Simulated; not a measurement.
**KBiS2: ab initio molecular dynamics**

The task here is to estimate one member of a computed series from the others.

Method: DFT PBEsol, scalar-relativistic, plane waves, PAW.

## Starting point

It takes space group R-3m (No. 166, trigonal). The conventional cell has a = 4.129 Å, b = 4.129 Å, c = 22.090 Å, α = 90.00°, β = 90.00°, γ = 120.00°. K (site symmetry -3m) has 6 S at 3.18 Å as nearest neighbours. Bi (site symmetry -3m) has 6 S at 2.85 Å as nearest neighbours. S (site symmetry 3m) is surrounded by 3 Bi at 2.85 Å and 3 K at 3.18 Å.

As a file:

```xyz
4
Lattice="2.0644 1.1919 7.3635 -2.0644 1.1919 7.3635 0.0000 -2.3838 7.3635" Properties=species:S:1:pos:R:3 pbc="T T T"
K     0.0000    0.0000   11.0452
Bi    0.0000    0.0000    0.0000
S     0.0000    0.0000   16.2968
S     0.0000    0.0000    5.7937
```

The structure comes from the Crystallography Open Database.

The first run:

input.yaml reads:

```yaml
crystal:
  lattice:
    - [2.0643987687, 1.1918811848, 7.36347]
    - [-2.0643987687, 1.1918811848, 7.36347]
    - [0.0, -2.3837623696, 7.36347]
  atoms:
    - { symbol: K, position: [0.5, 0.5, 0.5] }
    - { symbol: Bi, position: [0.0, 0.0, 0.0] }
    - { symbol: S, position: [0.73773, 0.73773, 0.73773] }
    - { symbol: S, position: [0.26227, 0.26227, 0.26227] }
basis:
  ecutwfc: 420
kpoints:
  mp_grid: { grid: [6, 6, 6] }
hamiltonian:
  xc: pbesol
scf:
  occupations: { method: gaussian, width: 0.1 }
output:
  forces: true
  stress: true
  eigenvalues: true
```

The run is started by

```sh
dft run input.yaml --threads 4 --pin off --max-ram 5120MiB --backend cpu --events-out ev --progress --plain --runs-dir out
```

Steps of the session up to this table: Probe: one point at the start; Reference: the perfect supercell; A trajectory at 1200 K.

One of the session's tables, all rows but one given; the rest of the session is left out.

It belongs to the step «Traces and frames». Pair distribution functions g(r) over the second half, up to half the cell's height:

```
r (Å)  K-S  K-K
 2.25  0.0  0.0
 2.35  0.0  0.0
 2.45  0.0  0.0
 2.55  0.1  0.0
 2.65  0.4  0.0
 2.75  1.5  0.0
 2.85  2.2  0.0
 2.95  2.8  0.0
 3.05  2.7  0.0
 3.15  3.5  0.6
 3.25    ?    ?
 3.35  3.0  0.3
```

**Question.** Estimate the row for r (Å) = 3.25.

Worked estimate for «K-S». A straight line through the neighbours (3.15, 3.5) and (3.35, 3.0) gives 3.5 + (3.0 − 3.5) × (3.25 − 3.15) / (3.35 − 3.15) = 3.2; a parabola fitted to 3 rows on both sides gives 3.6.

The run gave: K-S: 3.3; K-K: 0.3. In «K-S» the line misses by -0.1 and the parabola by +0.3.

To keep in mind: Runs this short are not equilibrated, so the means are rough. Warnings in the runs' records: stress scf threshold loose, symmetry auto disabled.

Wall times, where recorded: PBEsol single point (2 runs, 4 to 16 atoms), 1.4 to 5.1 s each; PBEsol dynamics run (16 atoms), 3.1 min. They ran on 4 threads (processor not recorded). The times give a sense of scale, and aren't a controlled comparison. The program was a development build.
